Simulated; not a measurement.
A 5-atom cell of LaGaO3 (Pm-3m) from a materials database, relaxed with r2SCAN, was run under altered settings. All numbers are computed, without spin polarisation but where a row says otherwise.

```yaml
crystal:
  lattice:
    - [3.87815, 0.00000, 0.00000]
    - [0.00000, 3.87815, 0.00000]
    - [0.00000, 0.00000, 3.87815]
  atoms:
    - { symbol: La, position: [0.50000, 0.50000, 0.50000] }
    - { symbol: Ga, position: [0.00000, 0.00000, 0.00000] }
    - { symbol: O, position: [0.00000, 0.50000, 0.00000] }
    - { symbol: O, position: [0.00000, 0.00000, 0.50000] }
    - { symbol: O, position: [0.50000, 0.00000, 0.00000] }
```

The base run's other keys:
```yaml
kpoints:
  mp_grid: { grid: [4, 4, 4] }
hamiltonian:
  xc: pbe
scf:
  occupations: { method: fixed }
  n_extra_bands: 5
```

It takes 6 iterations with 1141 plane waves at 420 eV and 10 k points, and leaves a mean stress of +5.17 GPa. The gap over this mesh is 3.423 eV. It ran on 4 threads of Arm Neoverse N1, with other jobs on the host.

Outcomes, with energy and stress as changes against the base:
```
                                    setting            outcome  ΔF (meV/atom)  Δ mean stress (GPa)  gap on the mesh (eV)  iterations  wall time
            kpoints.mp_grid.grid: [2, 2, 2]          converged            +48                +0.87                 3.338           6     0.77 s
                             accuracy: high          converged            0.0                 0.00                 3.423           9      1.2 s
hamiltonian.xc: r2scan (cutoff then 500 eV)          converged              –                -5.15                 3.892           7      2.2 s
              scf.occupations: gaussian 0.5          converged            0.0                 0.00                 3.423           6        1 s
       scf.convergence.dr2_threshold: 1e-12          converged            0.0                 0.00                 3.423           9      1.2 s
                 hamiltonian.dispersion: d4          converged           -309                -4.18                 3.423           6      1.2 s
                     hamiltonian.xc: pbesol          converged              –                -7.16                 3.326           7      1.1 s
               hamiltonian.dispersion: d3bj          converged           -264                -3.70                 3.423           6     0.99 s
                           basis.xc_grid: 3          converged            0.0                 0.00                 3.423           6      1.1 s
                scf.eigensolver.kind: dense          converged            0.0                 0.00                 3.423           6       39 s
                  scf.occupations: cold 0.5          converged            0.0                 0.00                 3.423           8      1.1 s
                     basis.ecutrho_ratio: 2  converged, warned           -6.9                +0.84                 3.425           6        1 s
    hamiltonian.pseudopotentials: ultrasoft            refused              –                    –                     –           –     0.03 s
```
A dash marks a value that wasn't obtained or can't be compared. Stress is positive in compression. The base took 0.96 s.

- hamiltonian.xc: r2scan. The cutoff follows the functional, from 420 to 500 eV. The mean stress moves by -5.15 GPa and the gap on the mesh by +0.469 eV (to 3.892). It's another functional on the same cell, so totals aren't comparable.
- hamiltonian.dispersion: d4. The free energy moves by -309 meV an atom, the mean stress by -4.18 GPa and the gap on the mesh by 0.000 eV (to 3.423). A pairwise correction adds to energy, forces and stress and leaves the bands alone.
- hamiltonian.xc: pbesol. The mean stress moves by -7.16 GPa and the gap on the mesh by -0.097 eV (to 3.326). It's another functional on the same cell, so totals aren't comparable.
- hamiltonian.dispersion: d3bj. The free energy moves by -264 meV an atom, the mean stress by -3.70 GPa and the gap on the mesh by 0.000 eV (to 3.423). A pairwise correction adds to energy, forces and stress and leaves the bands alone.
- basis.ecutrho_ratio: 2. The free energy moves by -6.9 meV an atom, the mean stress by +0.84 GPa and the gap on the mesh by +0.002 eV (to 3.425). A density grid this coarse aliases the density, so the change is an error. Warned: cutoff below recommended.
- hamiltonian.pseudopotentials: ultrasoft. The program doesn't start. Error: YAML parse error: line 16 column 29: unknown variant `uspp`, expected one of nc, nc_fr, paw, paw_fr, all_electron

Within 1 meV an atom, 0.1 GPa and 0.005 eV of the base stay: accuracy: high; scf.occupations: gaussian 0.5; scf.convergence.dr2_threshold: 1e-12; basis.xc_grid: 3; scf.eigensolver.kind: dense; scf.occupations: cold 0.5.

Spin-orbit coupling is left out.
